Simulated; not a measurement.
## LiPd: single point with PBEsol+U

Crystal: LiPd.

```xyz
2
Lattice="2.9770 0.0000 0.0000 0.0000 2.9770 0.0000 0.0000 0.0000 2.9770" Properties=species:S:1:pos:R:3 pbc="T T T"
Pd    1.4885    1.4885    1.4885
Li    0.0000    0.0000    0.0000
```

```
Program             : unnamed code
Task                : single point
Functional          : PBEsol
Potentials or basis : built-in PAW
Cutoff              : 420 eV (not typed: the program's choice for these potentials)
k mesh              : 9 × 9 × 9
Occupations         : fermi-dirac, width 0.05 eV
Spin                : no spin polarisation
Hubbard terms       : Pd d U = 5 eV
Hubbard projectors  : ortho-atomic (the default)
Double counting     : fll (the default)
```

```
Pressure               : -2.5 GPa
Band gap on the k mesh : none (metal or under the smearing width)
```

Levels at points of the mesh, in eV from the Fermi level:
```
           k point  band 8  band 9  band 10  band 11  band 12  band 13  band 14  band 15
(0.00, 0.00, 0.00)   -5.09   -2.56    -2.56    -2.56     9.08     9.08     9.08    15.25
```

Eigenvalues of the final occupation matrices:
| site | spin | trace | eigenvalues |
| --- | --- | --- | --- |
| site 1 | 1 | 4.91 | 0.97 0.97 0.99 0.99 0.99 |

Wall time 0.87 s on 2 threads of Arm Neoverse V2, with other jobs on the host, peak memory 0.26 GiB.

Caveat: U without spin polarisation on a metal has little footing; the PAW data sets come from PBE, with cores solved anew for the run's functional, which leaves a small shift of forces and pressure; the U is typed as a test and isn't derived for this compound.
